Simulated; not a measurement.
GdPd3:

```xyz
4
Lattice="4.0800 0.0000 0.0000 0.0000 4.0800 0.0000 0.0000 0.0000 4.0800" Properties=species:S:1:pos:R:3 pbc="T T T"
Gd    0.0000    0.0000    0.0000
Pd    2.0400    2.0400    0.0000
Pd    2.0400    0.0000    2.0400
Pd    0.0000    2.0400    2.0400
```

Base run:

```yaml
Program: an electronic-structure code
Functional: PBEsol
Potentials_or_basis: built-in PAW
Cutoff: "420 eV (not typed: the program's choice for these potentials)"
k_mesh: 7 × 7 × 7
Occupations: fermi-dirac, width 0.05 eV
Spin: no spin polarisation
```

Its results: band gap on the k mesh none (metal or under the smearing width); pressure -2.8 GPa.

Problem. The run is repeated on the same cell with these changes: spin from no spin polarisation to collinear spin, ferromagnetic start. What comes out?

Solution. Band gap on the k mesh none (metal or under the smearing width); pressure -0.8 GPa; net moment 7.05 μB per cell; site moments Gd +6.92; Pd +0.01 μB.

Caveats: without U or exact exchange the f levels are misplaced, which can close gaps and shift moments and volumes; the PAW data sets come from PBE, with cores solved anew for the run's functional, which leaves a small shift of forces and pressure; spin-orbit coupling is left out, which moves the levels of the heavy elements (some runs).

Cost: of two timed runs behind this (PBEsol single point; inputs of 4 atoms), the shorter took 2.3 s of wall time and the longer 8.3 s, on 2 threads of Arm Neoverse V1. Launch command: `dft run input.yaml --threads 2 --pin off --max-ram 5632MiB --backend cpu --events-out ev --progress --plain --runs-dir out`. The hosts were shared, and the program was a development build.
